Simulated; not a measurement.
ZnS (Wurtzite-2H):

```xyz
4
Lattice="3.8110 0.0000 0.0000 -1.9055 3.3004 0.0000 0.0000 0.0000 6.2340" Properties=species:S:1:pos:R:3 pbc="T T T"
Zn    1.9055    1.1001    3.1170
Zn    0.0000    2.2003    0.0000
S     1.9055    1.1001    5.5171
S     0.0000    2.2003    2.4001
```

Base run:

* Program: an electronic-structure code
* Functional: PBEsol
* Potentials or basis: all-electron LAPW, scalar-relativistic
* Cutoff: 264 eV
* Density cutoff: 1058 eV
* Basis error allowed: 0.002 eV/atom
* k mesh: 8 × 8 × 5
* Occupations: fermi-dirac, width 0.05 eV
* Spin: no spin polarisation

Its results: band gap on the k mesh 2.11 eV, direct; pressure -1.3 GPa; largest force 0.306 eV/Å.

Q: After a change of settings the same cell gave: band gap on the k mesh 1.99 eV, direct; pressure -3.9 GPa; largest force 0.295 eV/Å. Which change was it?
A. functional from PBEsol to LDA
B. potentials or basis from all-electron LAPW, scalar-relativistic to all-electron LAPW, inner shells corrected to Dirac's equation
C. functional from PBEsol to r2SCAN
D. potentials or basis from all-electron LAPW, scalar-relativistic to all-electron PAW datasets made for the crystal

A: A.

LDA binds more tightly than PBEsol, so the same cell stands under less pressure.

Not every run made on this cell is shown here.

Time and hardware: 9 timed runs behind this (inputs of 4 atoms) needed 20 to 51 s of wall time each (median 39 s), on 2 threads of various AMD EPYC and Arm Neoverse processors. Among them: PBEsol single point, 20 s; r2SCAN band structure, 51 s. This isn't a like-for-like benchmark. The hosts were shared with other jobs. The program was a development build.
